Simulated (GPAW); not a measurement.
TiNi:

```xyz
2
Lattice="2.9881 0.0000 0.0000 0.0000 2.9881 0.0000 0.0000 0.0000 2.9881" Properties=species:S:1:pos:R:3 pbc="T T T"
Ni    0.0000    0.0000    0.0000
Ti    1.4940    1.4940    1.4940
```

The cell comes from a database or a generator and needn't be the stable form of this composition.

Base run:

- Program: GPAW 26.7.0
- Functional: RPBE
- Potentials or basis: the program's PAW data sets (release 1.2.1) made for this functional
- Cutoff: 600 eV
- Basis: pw
- k mesh: 9 × 9 × 9
- Occupations: fermi-dirac, width 0.05 eV
- Spin: collinear spin, ferromagnetic start
- Starting moments: [1.0, 1.0] μB

Its results: pressure 8.5 GPa; net moment 0.00 μB per cell.

Problem. The run is repeated on the same cell with these changes: functional from RPBE to revPBE; band points from 60 to 100. What comes out?

Solution. Pressure 7.3 GPa; net moment 0.00 μB per cell.

Caveats: the stock nickel data set gives pressures a few GPa off other programs.

Wall-clock times with 2 atoms in the input: RPBE band structure, 93 s; revPBE band structure, 1.9 min. They ran on one thread of Arm Neoverse V1. The times give a sense of scale, and aren't a controlled comparison. The hosts were shared with other jobs, which can slow a run.
